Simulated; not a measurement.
# TiSi: convergence and cost

An exercise on one series of results from a longer session: the logs are not shown, and one member is left open.

Program: an electronic-structure code. Level of theory: DFT PBE, scalar-relativistic, plane waves, PAW. These are calculated values, not measurements.

4 further runs of the same task are left out: 3 for a known fault of the program, 1 set aside as unsound or not needed.

**The starting structure**

It takes space group Pmm2 (No. 25, orthorhombic). Conventional cell: a = 3.618 Å, b = 6.492 Å, c = 4.973 Å, α = 90.00°, β = 90.00°, γ = 90.00°. Ti (site symmetry mm2) has 6 Si at 2.31 to 2.54 Å as nearest neighbours. Ti (site symmetry mm2) is surrounded by 6 Si at 2.51 to 2.58 Å. Ti (site symmetry mm2) has 4 Si at 2.44 Å as nearest neighbours. Ti (site symmetry mm2) is surrounded by 6 Si at 2.41 to 2.63 Å. Si (site symmetry m) is surrounded by 6 Ti at 2.41 to 2.58 Å. Si (site symmetry m) has 5 Ti at 2.31 to 2.63 Å as nearest neighbours.

As a file:

```
Ti Si
1.0
     3.61800    0.00000    0.00000
     0.00000    6.49200    0.00000
     0.00000    0.00000    4.97300
Ti Si
4 4
Direct
  0.00000 0.50000 0.00000
  0.50000 0.50000 0.50000
  0.50000 0.00000 0.50000
  0.00000 0.00000 0.00000
  0.00000 0.76600 0.62500
  0.00000 0.23400 0.62500
  0.50000 0.28800 0.07800
  0.50000 0.71200 0.07800
```

The structure comes from the Crystallography Open Database; it is used as listed.

**The base input**

Input file input.yaml:

```yaml
crystal:
  lattice:
    - [3.618, 0.0, 0.0]
    - [0.0, 6.492, 0.0]
    - [0.0, 0.0, 4.973]
  atoms:
    - { symbol: Ti, position: [0.0, 0.5, 0.0] }
    - { symbol: Ti, position: [0.5, 0.5, 0.5] }
    - { symbol: Ti, position: [0.5, 0.0, 0.5] }
    - { symbol: Ti, position: [0.0, 0.0, 0.0] }
    - { symbol: Si, position: [0.0, 0.766, 0.625] }
    - { symbol: Si, position: [0.0, 0.234, 0.625] }
    - { symbol: Si, position: [0.5, 0.288, 0.078] }
    - { symbol: Si, position: [0.5, 0.712, 0.078] }
basis:
  ecutwfc: 420
kpoints:
  mp_grid: { grid: [10, 6, 8] }
hamiltonian:
  xc: pbe
scf:
  occupations: { method: gaussian, width: 0.1 }
output:
  forces: true
  stress: true
  eigenvalues: true
  populations: true
```

Its results, from an earlier run: -1567.8428 eV/atom at zero smearing, pressure 17.56 GPa, largest force 3.482 eV/Å, no gap on the mesh, in 7 SCF cycles and 74 s.

The first run:

Input file input.yaml:

```yaml
crystal:
  lattice:
    - [3.618, 0.0, 0.0]
    - [0.0, 6.492, 0.0]
    - [0.0, 0.0, 4.973]
  atoms:
    - { symbol: Ti, position: [0.0, 0.5, 0.0] }
    - { symbol: Ti, position: [0.5, 0.5, 0.5] }
    - { symbol: Ti, position: [0.5, 0.0, 0.5] }
    - { symbol: Ti, position: [0.0, 0.0, 0.0] }
    - { symbol: Si, position: [0.0, 0.766, 0.625] }
    - { symbol: Si, position: [0.0, 0.234, 0.625] }
    - { symbol: Si, position: [0.5, 0.288, 0.078] }
    - { symbol: Si, position: [0.5, 0.712, 0.078] }
basis:
  ecutwfc: 150
kpoints:
  mp_grid: { grid: [10, 6, 8] }
hamiltonian:
  xc: pbe
scf:
  occupations: { method: gaussian, width: 0.1 }
output:
  forces: true
  stress: true
  eigenvalues: true
```

Command:

```bash
$ dft run input.yaml --threads 2 --pin off --max-ram 5120MiB --backend cpu --events-out ev --progress --plain --runs-dir out
```

Among the steps run: Plane-wave cutoff set to 150 eV; Plane-wave cutoff set to 200 eV; Plane-wave cutoff: 250 eV; Plane-wave cutoff set to 300 eV; Plane-wave cutoff: 350 eV; Plane-wave cutoff set to 380 eV; Plane-wave cutoff: 460 eV; Plane-wave cutoff set to 520 eV; Plane-wave cutoff set to 600 eV; Plane-wave cutoff set to 700 eV; Plane-wave cutoff set to 850 eV.

One table of the session follows, with a row left open; its other results are not shown here.

| cutoff (eV) | ΔE (meV/atom) | pressure (GPa) | largest change of a force component (eV/Å) |
| --- | --- | --- | --- |
| 150 | 11987 | 28.99 | 0.292 |
| 200 | ? | ? | ? |
| 250 | 545 | 16.49 | 0.112 |
| 300 | 73.3 | 17.94 | 0.018 |
| 350 | 6.71 | 17.57 | 0.005 |
| 380 | 2.05 | 17.56 | 0.001 |
| 420 | 1.13 | 17.56 | 0.000 |
| 460 | 0.80 | 17.56 | 0.000 |
| 520 | 0.41 | 17.55 | 0.000 |
| 600 | 0.22 | 17.55 | 0.000 |
| 700 | 0.08 | 17.54 | 0.000 |
| 850 | 0.00 | 17.54 | 0.000 |

Estimate the missing values for cutoff (eV) = 200.

Worked estimate for «ΔE (meV/atom)». A straight line through the neighbours (150, 11987) and (250, 545) gives 11987 + (545 − 11987) × (200 − 150) / (250 − 150) = 6266; a parabola fitted to 3 rows on both sides gives 4516.

**Answer.** ΔE (meV/atom): 2723; pressure (GPa): 16.34; largest change of a force component (eV/Å): 0.133. In «ΔE (meV/atom)» the line misses by +3543 and the parabola by +1793.

Times: CPU seconds on a shared machine, a rough guide.

To keep in mind: That is measured against the best run here, which may itself be short of the limit. The listed cell is far from this method's equilibrium (17.6 GPa, forces up to 3.48 eV/Å), so its values are not those of the relaxed crystal. The settings are coarse, so take the values as rough. Warnings in the runs' records: cutoff below recommended.

Hardware for the timed run behind this: 2 threads of Intel Xeon at 2.5 GHz (Skylake/Cascade Lake). The host was shared, and the program was a development build.
